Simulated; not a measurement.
Input and command of a calculation (plane waves; scalar-relativistic PAW potentials unless the input names others):

```yaml
crystal:
  lattice:
    - [0.0, -5.4423087484, 0.0]
    - [0.0, 0.0, -5.4423087484]
    - [5.4423087484, 0.0, 0.0]
  atoms:
    - { symbol: Zn, position: [1.0070401795, 1.0070401795, 0.0070401795] }
    - { symbol: Zn, position: [0.4929598205, 1.0070401795, 0.4929598205] }
    - { symbol: Zn, position: [1.0070401795, 0.4929598205, 0.4929598205] }
    - { symbol: Zn, position: [0.4929598205, 0.4929598205, 0.0070401795] }
    - { symbol: P, position: [0.25, 0.25, 0.25] }
    - { symbol: S, position: [0.75, 0.25, 0.75] }
    - { symbol: S, position: [0.25, 0.75, 0.75] }
    - { symbol: S, position: [0.75, 0.75, 0.25] }
  host:
    lattice:
      - [0.0, 2.7211543742, 2.7211543742]
      - [2.7211543742, 0.0, 2.7211543742]
      - [2.7211543742, 2.7211543742, 0.0]
    atoms:
      - { symbol: Zn, position: [0.0, 0.0, 0.0] }
      - { symbol: S, position: [0.25, 0.25, 0.25] }
total_charge: -1
basis:
  ecutwfc: 420
  xc_grid: 2
kpoints:
  mp_grid: { grid: [2, 2, 2], shift: [0.5, 0.5, 0.5] }
hamiltonian:
  xc: pbe
scf:
  occupations: { method: gaussian, width: 0.3 }
output:
  forces: true
  eigenvalues: true
```

```bash
dft run input.yaml --threads 4 --pin off --max-ram 8192MiB --backend cpu --events-out ev --progress --plain --runs-dir out
```

Abridged log:
```
Basis set: ecut = 420 eV, 3119 PW (Γ), exchange–correlation on 80×80×80 points (8 copies of the dense FFT grid, shifted against one another)
Bands: 44, of which v1, the nominal top of the filled ones, is band 36 counted from 1 (35 counted from 0)
Symmetry: 24 space group operations
k-points: 1 of 8 (time reversal used)
SCF iter   1: F=—  HF=-16737.867880 eV  |F-HF|=—  |Δ(HF+E_count)|=         —  Δρ=6.69e-2  dr2=4.96e0  ethr=1.77e-3  ⟨swp⟩=13.0  Hψ=226  notcnv=0
SCF iter   2: F=—  HF=-16736.610454 eV  |F-HF|=—  |Δ(HF+E_count)|=    1.26e0  Δρ=1.21e-2  dr2=1.21e-1  ethr=1.77e-3  ⟨swp⟩=2.0  Hψ=89  notcnv=0  defer=4
SCF iter   3: F=—  HF=-16736.309987 eV  |F-HF|=—  |Δ(HF+E_count)|=   3.00e-1  Δρ=8.51e-3  dr2=1.52e-1  ethr=1.68e-4  ⟨swp⟩=2.0  Hψ=88  notcnv=0  defer=3
automatic band count: iteration 3 solves 43 bands in place of 44: the levels show a gap, and the empty bands left out lie too high to hold charge; the band table lists the bands solved (type scf.n_extra_bands for more)
SCF iter   4: F=—  HF=-16736.275368 eV  |F-HF|=—  |Δ(HF+E_count)|=   3.46e-2  Δρ=2.18e-3  dr2=1.07e-2  ethr=1.68e-4  ⟨swp⟩=2.0  Hψ=72  notcnv=0  defer=3
SCF iter   5: F=—  HF=-16736.288351 eV  |F-HF|=—  |Δ(HF+E_count)|=   1.30e-2  Δρ=9.56e-4  dr2=9.75e-4  ethr=1.48e-5  ⟨swp⟩=2.0  Hψ=84  notcnv=0  defer=3
SCF iter   6: F=—  HF=-16736.288803 eV  |F-HF|=—  |Δ(HF+E_count)|=   4.53e-4  Δρ=1.35e-4  dr2=5.03e-5  ethr=1.35e-6  ⟨swp⟩=2.0  Hψ=72  notcnv=0  defer=3
SCF iter   7: F=—  HF=-16736.289101 eV  |F-HF|=—  |Δ(HF+E_count)|=   2.97e-4  Δρ=7.36e-5  dr2=7.30e-6  ethr=6.99e-8  ⟨swp⟩=2.0  Hψ=76  notcnv=0  defer=3
SCF iter   8: F=—  HF=-16736.289101 eV  |F-HF|=—  |Δ(HF+E_count)|=   6.67e-8  Δρ=1.70e-5  dr2=4.51e-7  ethr=1.01e-8  ⟨swp⟩=2.0  Hψ=71  notcnv=0  defer=3
SCF iter   9: F=-16736.289101 eV  HF=-16736.289101 eV  |F-HF|=3.55e-8  |Δ(HF+E_count)|=   1.83e-7  Δρ=7.64e-6  dr2=6.33e-8  ethr=1.39e-10  ⟨swp⟩=13.0  Hψ=238  notcnv=0
SCF 1 converged in 9 iterations: F = -16736.289101 eV  dr2 = 6.33e-8
SCF converged after 9 iterations
Free energy (F): -16736.289101 eV
Harris-Foulkes:  -16736.289101 eV  (|F-HF|=3.55e-8)
Internal energy: -16736.289101 eV  (E = F + TS)
E sigma→0 (E₀):  -16736.289101 eV
Fermi energy:    7.450146 eV
--- Forces (eV/Å), atoms counted from 1 ---
  atom   1  Zn    -0.00321562     0.00321562     0.00321562
  atom   2  Zn     0.00321562    -0.00321562     0.00321562
  atom   3  Zn     0.00321562     0.00321562    -0.00321562
  atom   4  Zn    -0.00321562    -0.00321562    -0.00321562
  atom   5  P      0.00000000     0.00000000     0.00000000
  atom   6  S      0.00000000     0.00000000     0.00000000
  atom   7  S      0.00000000     0.00000000     0.00000000
  atom   8  S      0.00000000     0.00000000     0.00000000
```

Apart from outputs, empty bands and the relaxation, which only the reference makes, the input differs from a reference run on usual settings in scf.occupations.width: 0.01 → 0.3. The reference, at the same geometry, ended its own course with largest force 0.006 eV/Å, gap on the mesh 3.37 eV. This run converged in 9 SCF iterations with an energy at zero smearing within 0.01 meV/atom of the reference's, largest force 0.006 eV/Å, gap on the mesh 3.37 eV.

It took 0.59 s on 4 threads of INTEL(R) XEON(R) PLATINUM 8581C CPU @ 2.10GHz (Emerald Rapids) (shared host), peak memory 0.41 GiB.